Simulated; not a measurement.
## Fermi surface of LaMg (Pm-3m)

```
CELL_PARAMETERS angstrom
3.86290 0.00000 0.00000
0.00000 3.86290 0.00000
0.00000 0.00000 3.86290
ATOMIC_POSITIONS crystal
La 0.50000 0.50000 0.50000
Mg 0.00000 0.00000 0.00000
```

Computed, not measured; unless marked otherwise by LDA, all-electron LAPW, with spin-orbit coupling. k mesh 8×8×8, fine mesh 10×10×10, Fermi-Dirac smearing of 0.100 eV, basis error target 1 meV/atom. The cell was relaxed by PAW under this functional, which moved its volume by -8 % from the database entry's.

Levels and slopes are solved on a 10×10×10 mesh, and each state is taken as quadratic over its cell.

What is the density of states at the Fermi level, and which bare Sommerfeld coefficient follows?

N(E_F) = 1.08 states/eV/atom (both spins), so γ = (π²/3) k_B² N(E_F) = 2.54 mJ/(mol-atom K²) without electron-phonon or spin-fluctuation enhancement.

What Drude plasma energy and σ/τ do the band velocities give?

(ħω_p,α)² = (e²/ε₀VN_k) Σ_nkσ (∂E/∂k_α)² δ(E − E_F) gives ħω_p = (4.06, 4.06, 4.06) eV along x, y, z, and σ/τ = ε₀ω_p² = 3.37×10²⁰ Ω⁻¹m⁻¹s⁻¹ along x. Weighted by the density of states, the mean Fermi speed is 0.362×10⁶ m/s; the surface has an area of 11 Å⁻² for each spin direction.

Which bands cross the Fermi level, and what do they carry?

```json
{"band": "1", "filled part": "0.99", "N (states/eV/cell)": "0.0259", "speed (10⁶ m/s)": "0.261", "5th to 95th percentile": "0.10 to 0.43", "area (Å⁻²)": "0.192", "filling": "nearly full"}
{"band": "2", "filled part": "0.99", "N (states/eV/cell)": "0.0259", "speed (10⁶ m/s)": "0.261", "5th to 95th percentile": "0.10 to 0.43", "area (Å⁻²)": "0.192", "filling": "nearly full"}
{"band": "3", "filled part": "0.51", "N (states/eV/cell)": "1.05", "speed (10⁶ m/s)": "0.364", "5th to 95th percentile": "0.08 to 0.72", "area (Å⁻²)": "10.8", "filling": "partly filled"}
{"band": "4", "filled part": "0.51", "N (states/eV/cell)": "1.05", "speed (10⁶ m/s)": "0.364", "5th to 95th percentile": "0.08 to 0.72", "area (Å⁻²)": "10.8", "filling": "partly filled"}
```

Map the plane k₃ = 0 of the mesh: how many bands lie under the Fermi level at each point, counted from the least on the plane?

k₁ runs to the right and k₂ upwards, each from −½ to ½ with 0 in the middle (the axes needn't be at right angles):
```
0000000000
0000222000
0002222200
0022222220
0022222220
0022222220
0002222200
0000222000
0000000000
0000000000
```

What does PAW give for the same cell?

N(E_F) = 1.07 states/eV/atom and ħω_p,x = 4.05 eV.

And without spin-orbit coupling?

N(E_F) = 1.04 states/eV/atom and ħω_p,x = 4.09 eV, on a 16×16×16 mesh.

Known limits: these sums move with the mesh, by several per cent and more for small sheets; the frozen-core PAW files of the compared runs were fitted under PBE, their cores solved anew for this functional.

Wall time of the runs with 2 atoms in the input: LDA band structure with spin-orbit coupling (2 runs), 32 to 94 s each; LDA band structure, 1.8 min. They ran on one thread of Arm Neoverse V2. Launch command: `dft run input.yaml --threads 1 --pin off --max-ram 3072MiB --backend cpu --events-out ev --progress --plain --runs-dir out`. Each time covers all that its run computed. The hosts were shared with other jobs. The program was a development build.
